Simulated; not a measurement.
ZnGaNO (Pmc2_1) from a database of computed structures, relaxed with r2SCAN. Space group Pmc2_1 (No. 26), orthorhombic; conventional cell a = 3.227 Å, b = 5.541 Å, c = 5.230 Å, 11.69 Å³ an atom. Around Zn lie 2 N at 1.96 Å and 2 O at 2.04–2.09 Å; around Ga lie 2 N at 1.89 Å and 2 O at 1.96 Å; around N lie 2 Ga at 1.89 Å and 2 Zn at 1.96 Å; around O lie 2 Ga at 1.96 Å and 2 Zn at 2.04–2.09 Å.

```cif
data_structure
_symmetry_space_group_name_H-M 'Pmc2_1'
_symmetry_Int_Tables_number 26
_cell_length_a 3.2269
_cell_length_b 5.5408
_cell_length_c 5.2296
_cell_angle_alpha 90.000
_cell_angle_beta 90.000
_cell_angle_gamma 90.000
_cell_volume 93.50
loop_
_atom_site_label
_atom_site_type_symbol
_atom_site_symmetry_multiplicity
_atom_site_Wyckoff_symbol
_atom_site_fract_x
_atom_site_fract_y
_atom_site_fract_z
_atom_site_occupancy
Zn1 Zn 2 b 0.50000 0.17494 0.49053 1
Ga1 Ga 2 a 0.00000 0.34821 0.00673 1
N1 N 2 a 0.00000 0.33677 0.36722 1
O1 O 2 b 0.50000 0.18047 0.88952 1
```

The questions ask for values computed with an electronic-structure code on this geometry. The values are computed, non-magnetic, and not measurements.

Given (8×6×6 mesh): The PBE gap is indirect, 0.45 eV (Y–Γ (0.50 of the way from Y) to Γ), below the direct gap of 0.48 eV at Γ.

Task: Estimate the gap with PBE+SOC on 8×6×6.

Result: With PBE+SOC the valence top lies at Y–Γ (0.52 of the way from Y) and the conduction bottom at Γ, 0.44 eV higher; the smallest vertical gap, at Γ, is 0.48 eV. The gap differs by -0.01 eV from PBE's.

Task: How does the gap change from PBE to r2SCAN (8×6×6)?

Result: The r2SCAN gap is indirect, 0.80 eV (Y–Γ (0.52 of the way from Y) to Γ), below the direct gap of 0.83 eV at Γ. The gap differs by +0.35 eV from PBE's.

Task: What do these levels agree on?

Result: Spin-orbit coupling moves the least or the direct gap by up to 0.01 eV, so it can be left out where a tenth of an eV counts. Direct and least gap lie within 0.04 eV at some levels, so the kind of gap isn't settled.

Only the levels marked +SOC include spin-orbit coupling.

Where an edge lies off the special points, it is a point of the mesh or the k point where a search put PBE's edge or least direct gap, reused for the other functionals, whose own edges may lie a little apart; PBE's own value is read along its path and can be a few hundredths of an eV high.

Run but not listed, since they were read on a mesh alone, on too coarse a mesh, or into states of the vacuum: HSE06, PBE0.

Run times: 5 timed runs behind this (inputs of 8 atoms) took 26 s to 2.2 min of wall time each (median 64 s), on 4 threads of Intel Xeon at 2.5 GHz (Skylake/Cascade Lake). Among them: PBE band structure, 26 s; r2SCAN single point, 40 s; PBE relaxation, 64 s; r2SCAN relaxation, 1.7 min. Launch command: `dft run input.yaml --threads 4 --pin off --max-ram 5529MiB --backend cpu --events-out ev --progress --plain --runs-dir out`. This isn't a like-for-like benchmark. The hosts were shared, and the program was a development build.
